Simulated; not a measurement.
# Ti3In under changes of volume

One of the cells (18.315 Å³/atom); the others are scaled copies at fixed shape and fractional positions:

```
In Ti
1.0
     0.00000    3.32106    3.32106
     3.32106    0.00000    3.32106
     3.32106    3.32106    0.00000
In Ti
1 3
Direct
  0.50000 0.50000 0.50000
  0.25000 0.25000 0.25000
  0.00000 0.00000 0.00000
  0.75000 0.75000 0.75000
```

The cell comes from a database or a generator and needn't be the stable form of this composition.

| Property | Result |
| --- | --- |
| Program | unnamed code |
| Functional | LDA |
| Potentials or basis | built-in PAW |
| Cutoff | 420 eV (not typed: the program's choice for these potentials) |
| k mesh | 7 × 7 × 7 |
| Occupations | fermi-dirac, width 0.05 eV |
| Spin | no spin polarisation |

```tsv
volume (Å³/atom)	energy over the lowest point (meV/atom)	pressure (GPa)
17.216	0.00	-3.0
17.582	?	?
17.948	24.37	-7.3
18.315	43.44	-9.2
18.681	66.46	-10.8
19.047	93.03	-12.3
19.414	122.75	-13.6
```

Task: What does the run at 17.582 Å³/atom give?

Result: Energy over the lowest point 9.72 meV/atom; pressure -5.3 GPa.

Worked out: A Birch-Murnaghan fit of order 3 (a polynomial in V^(-2/3)) to the other rows has its minimum at 16.78 Å³/atom, just outside them, with B0 = V·E''(V) = 127 GPa and B' = 4.2. It gives 9.71 meV/atom at 17.582 Å³/atom, against the run's 9.72, and -dE/dV = -5.4 GPa, against -5.3.

Energies are extrapolated to zero smearing.

Caveats: the PAW data sets come from PBE, with cores solved anew for the run's functional, which leaves a small shift of forces and pressure.

Time and hardware: 7 timed runs behind this (LDA single point; inputs of 4 atoms) needed 1.4 to 2.1 s of wall time each (median 1.5 s), on 2 threads of Arm Neoverse V2. Launch command: `dft run input.yaml --threads 2 --pin off --max-ram 5632MiB --backend cpu --events-out ev --progress --plain --runs-dir out`. The hosts were shared with other jobs. The program was a development build.
